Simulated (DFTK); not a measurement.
SiC (Moissanite 3C):

```xyz
2
Lattice="0.0000 2.1790 2.1790 2.1790 0.0000 2.1790 2.1790 2.1790 0.0000" Properties=species:S:1:pos:R:3 pbc="T T T"
Si    0.0000    0.0000    0.0000
C     3.2685    3.2685    3.2685
```

Base run:

```yaml
Program: DFTK 0.8.2
Functional: PBEsol
Potentials_or_basis: dojo.nc.sr.pbesol.v0_4_1.standard.upf (PBEsol)
Cutoff: 1116 eV
k_mesh: 10 × 10 × 10
Occupations: fermi-dirac, width 0.05 eV
Spin: no spin polarisation
```

Its results: band gap on the k mesh 1.24 eV, indirect (least direct gap 4.46 eV); pressure -0.1 GPa.

Q: The run is repeated on the same cell with these changes: functional from PBEsol to LDA; potentials or basis from dojo.nc.sr.pbesol.v0_4_1.standard.upf (PBEsol) to cp2k.nc.sr.lda.v0_1.largecore.gth (LDA, GTH); cutoff from 1116 eV to 1551 eV. What comes out?

A: Band gap on the k mesh 1.34 eV, indirect (least direct gap 4.54 eV); pressure -7.2 GPa.

Caveats: GTH potentials come without recommended cutoffs, and this one wasn't checked for convergence (some runs).

Not every run made on this cell is shown here.

Wall times with 2 atoms in the input: PBEsol single point, 79 s on one thread of Intel Xeon 6975P-C (Granite Rapids); LDA band structure, 5 min on one thread of AMD EPYC (Zen 3). Launch command: `julia --threads=1 run.jl`. The times give a sense of scale, and aren't a controlled comparison. The hosts were shared with other jobs.
